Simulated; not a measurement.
Input and command of a calculation (plane waves; scalar-relativistic PAW potentials unless the input names others):

```yaml
crystal:
  lattice:
    - [7.34463868, 0.0, 0.0]
    - [0.0, 7.34463868, 0.0]
    - [0.0, 0.0, 7.34463868]
  atoms:
    - { symbol: Li, position: [-0.0490682334, 0.5, 0.5] }
    - { symbol: Li, position: [0.4228120191, 0.0, 0.5] }
    - { symbol: Li, position: [0.4228120191, 0.5, 0.0] }
    - { symbol: Cl, position: [0.0533534887, 0.0, 0.0] }
    - { symbol: O, position: [0.4700307231, 0.5, 0.5] }
basis:
  ecutwfc: 420
kpoints:
  mp_grid: { grid: [6, 6, 6] }
hamiltonian:
  xc: pbe
scf:
  occupations: { method: gaussian, width: 0.05 }
  max_iter: 50
output:
  forces: true
  eigenvalues: true
  stress: true
```

```bash
dft run input.yaml --threads 2 --pin off --max-ram 5120MiB --backend cpu --events-out ev --progress --plain --runs-dir out
```

Abridged log:
```
Basis set: ecut = 420 eV, 7809 PW (Γ), exchange–correlation on 100×100×100 points (8 copies of the dense FFT grid, shifted against one another)
Bands: 16, of which v1, the nominal top of the filled ones, is band 11 counted from 1 (10 counted from 0)
Symmetry: 8 space group operations
k-points: 40 of 216 (time reversal used)
SCF iter   1: F=—  HF=-2256.697779 eV  |F-HF|=—  |Δ(HF+E_count)|=         —  Δρ=1.34e-2  dr2=1.70e0  ethr=1.77e-3  ⟨swp⟩=6.2  Hψ=3542  notcnv=0
SCF iter   2: F=—  HF=-2257.500354 eV  |F-HF|=—  |Δ(HF+E_count)|=   8.03e-1  Δρ=6.28e-2  dr2=2.75e1  ethr=1.77e-3  ⟨swp⟩=3.0  Hψ=1487  notcnv=0  defer=42  recentre
SCF iter   3: F=—  HF=-2256.583753 eV  |F-HF|=—  |Δ(HF+E_count)|=   9.17e-1  Δρ=1.11e-2  dr2=1.18e0  ethr=1.77e-3  ⟨swp⟩=3.0  Hψ=1297  notcnv=0  defer=38
SCF iter   4: F=—  HF=-2256.460921 eV  |F-HF|=—  |Δ(HF+E_count)|=   1.23e-1  Δρ=4.30e-3  dr2=2.67e-1  ethr=1.77e-3  ⟨swp⟩=2.0  Hψ=1072  notcnv=0  defer=37
SCF iter   5: F=—  HF=-2256.429418 eV  |F-HF|=—  |Δ(HF+E_count)|=   3.15e-2  Δρ=4.48e-3  dr2=1.17e-1  ethr=1.21e-3  ⟨swp⟩=2.0  Hψ=986  notcnv=0
automatic band count: iteration 5 solves 15 bands in place of 16: the levels show a gap, and the empty bands left out lie too high to hold charge; the band table lists the bands solved (type scf.n_extra_bands for more)
SCF iter   6: F=—  HF=-2256.425082 eV  |F-HF|=—  |Δ(HF+E_count)|=   4.34e-3  Δρ=1.41e-3  dr2=1.51e-2  ethr=5.30e-4  ⟨swp⟩=2.0  Hψ=1009  notcnv=0
SCF iter   7: F=—  HF=-2256.424586 eV  |F-HF|=—  |Δ(HF+E_count)|=   4.97e-4  Δρ=7.78e-4  dr2=5.21e-3  ethr=6.85e-5  ⟨swp⟩=2.0  Hψ=726  notcnv=0
SCF iter   8: F=—  HF=-2256.424282 eV  |F-HF|=—  |Δ(HF+E_count)|=   3.03e-4  Δρ=1.28e-4  dr2=1.52e-4  ethr=2.37e-5  ⟨swp⟩=1.0  Hψ=672  notcnv=0
SCF iter   9: F=—  HF=-2256.424277 eV  |F-HF|=—  |Δ(HF+E_count)|=   5.29e-6  Δρ=3.78e-5  dr2=1.25e-5  ethr=6.92e-7  ⟨swp⟩=2.1  Hψ=752  notcnv=0
SCF iter  10: F=—  HF=-2256.424181 eV  |F-HF|=—  |Δ(HF+E_count)|=   9.61e-5  Δρ=9.07e-6  dr2=4.13e-7  ethr=5.66e-8  ⟨swp⟩=2.0  Hψ=805  notcnv=0
SCF iter  11: F=—  HF=-2256.424181 eV  |F-HF|=—  |Δ(HF+E_count)|=   1.29e-7  Δρ=6.66e-6  dr2=3.51e-7  ethr=4.55e-10  ⟨swp⟩=6.2  Hψ=2854  notcnv=0
SCF iter  12: F=-2256.424181 eV  HF=-2256.424181 eV  |F-HF|=2.56e-8  |Δ(HF+E_count)|=   6.53e-9  Δρ=2.16e-6  dr2=3.32e-8  ethr=4.55e-10  ⟨swp⟩=2.6  Hψ=1826  notcnv=0
SCF 1 converged in 12 iterations: F = -2256.424181 eV  dr2 = 3.32e-8
SCF converged after 12 iterations
Free energy (F): -2256.424181 eV
Harris-Foulkes:  -2256.424181 eV  (|F-HF|=2.56e-8)
Internal energy: -2256.424178 eV  (E = F + TS)
E sigma→0 (E₀):  -2256.424180 eV
Entropy (-TS):   -0.000003 eV (-0.001 meV/atom)
Fermi energy:    -2.043427 eV
--- Forces (eV/Å), atoms counted from 1 ---
  atom   1  Li    -0.17022708     0.00000000     0.00000000
  atom   2  Li    -0.06275644     0.00000000     0.00000000
  atom   3  Li    -0.06275644     0.00000000     0.00000000
  atom   4  Cl     0.27632579     0.00000000     0.00000000
  atom   5  O      0.01941129     0.00000000     0.00000000
--- Stress (GPa, compression-positive) ---
       -2.440574       0.000000       0.000000
        0.000000      -2.478789       0.000000
        0.000000       0.000000      -2.478789
  P = ⅓ Tr σ = -2.4661 GPa (-24.661 kbar)
```

**Question.** The run was meant for a cell not far from equilibrium. What should be changed?

**Answer.** The fault is a lattice typed in bohr (lattice vectors times 1.890). Setting it back cures it. The run converged all the same, with an energy at zero smearing 2.2 eV/atom above the reference's, pressure -2.47 GPa, largest force 0.276 eV/Å, gap on the mesh 0.25 eV, so convergence alone doesn't show that an input is right. A reference run of the cell with lattice vectors 3.8866 0.0000 0.0000; 0.0000 3.8866 0.0000; 0.0000 0.0000 3.8866 Å and the atoms in their places converged with pressure 1.76 GPa, largest force 0.747 eV/Å, gap on the mesh 4.76 eV.

The run took 15 s on 2 threads of Arm Neoverse V1, with other jobs on the host, peak memory 0.59 GiB.